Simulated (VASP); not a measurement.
Crystal: Cu3SbS4.

```
Sb Cu S
1.0
    -2.69555    2.69555    5.38165
     2.69555   -2.69555    5.38165
     2.69555    2.69555   -5.38165
Sb Cu S
1 3 4
Direct
  0.00000 0.00000 0.00000
  0.50000 0.50000 0.00000
  0.75000 0.25000 0.50000
  0.25000 0.75000 0.50000
  0.87469 0.38315 0.00000
  0.12531 0.12531 0.50846
  0.38315 0.87469 0.00000
  0.61685 0.61685 0.49154
```

- Program: VASP 6.6.1
- Task: relaxation of cell and atoms
- Functional: PBE
- Potentials or basis: VASP PAW PBE potentials, release 64 (Sb, Cu, S)
- Cutoff: 600 eV
- k mesh: 5 × 5 × 5
- Occupations: fermi-dirac, width 0.05 eV
- Spin: no spin polarisation

At the start: pressure 2.4 GPa; volume 19.55 Å³/atom.

Q: Where does the relaxation end?

A: Over 34 steps the energy falls by 18.7 meV/atom and the volume is 20.04 Å³/atom (+2.5 %); space group I-42m (No. 121, to 0.05 Å).

Step by step:
```tsv
step	energy change (eV)	largest force (eV/Å)	pressure (GPa)	volume (Å³)
1	0.0000	0.7875	2.40	156.41
2	-0.1074	0.3110	-0.98	163.15
3	-0.1075	0.3022	-0.93	163.31
4	-0.1351	0.1937	-0.37	161.41
5	-0.1455	0.1008	0.29	159.73
6	-0.1460	0.0814	0.34	159.33
7	-0.1458	0.0704	0.50	159.10
8	-0.1459	0.0757	0.49	159.22
9	-0.1490	0.0303	0.00	160.27
10	-0.1490	0.0301	-0.02	160.27
11	-0.1490	0.0302	-0.06	160.25
12	-0.1482	0.0468	0.12	159.73
13	-0.1490	0.0301	0.09	160.19
14	-0.1490	0.0305	0.05	160.23
15	-0.1492	0.0143	0.02	160.33
16	-0.1492	0.0087	-0.06	160.39
17	-0.1492	0.0098	-0.09	160.38
18	-0.1492	0.0111	-0.08	160.35
19	-0.1492	0.0122	-0.01	160.14
20	-0.1492	0.0093	0.01	160.19
21	-0.1492	0.0075	0.06	160.22
22	-0.1492	0.0081	-0.06	160.29
23	-0.1492	0.0072	-0.01	160.25
24	-0.1492	0.0077	0.02	160.24
25	-0.1492	0.0077	-0.08	160.25
26	-0.1491	0.0057	0.26	159.95
27	-0.1492	0.0067	0.00	160.16
28	-0.1492	0.0070	0.03	160.15
29	-0.1492	0.0067	0.06	160.16
30	-0.1492	0.0042	-0.10	160.34
31	-0.1492	0.0036	0.06	160.28
32	-0.1492	0.0029	0.06	160.30
33	-0.1492	0.0029	0.05	160.32
34	-0.1492	0.0031	0.01	160.33
```

Final structure:
```cif
data_structure
_symmetry_space_group_name_H-M 'P 1'
_symmetry_Int_Tables_number 1
_cell_length_a 6.6489
_cell_length_b 6.6489
_cell_length_c 6.6489
_cell_angle_alpha 131.740
_cell_angle_beta 131.740
_cell_angle_gamma 70.641
_cell_volume 160.33
loop_
_atom_site_label
_atom_site_type_symbol
_atom_site_fract_x
_atom_site_fract_y
_atom_site_fract_z
_atom_site_occupancy
Sb1 Sb 0.00000 0.00000 0.00000 1
Cu1 Cu 0.50000 0.50000 0.00000 1
Cu2 Cu 0.75000 0.25000 0.50000 1
Cu3 Cu 0.25000 0.75000 0.50000 1
S1 S 0.86801 0.39740 0.00000 1
S2 S 0.13199 0.13199 0.52939 1
S3 S 0.39740 0.86801 0.00000 1
S4 S 0.60260 0.60260 0.47061 1
```

Caveat: the run has no spin polarisation.

Timing: the PBE cell relaxation behind this (8 atoms in its input) took 37 min (wall time) on one MPI rank of AMD EPYC 9R45 (Zen 5). Launch command: `mpirun -np 1 vasp_std > vasp.out`. The host was shared with other jobs.
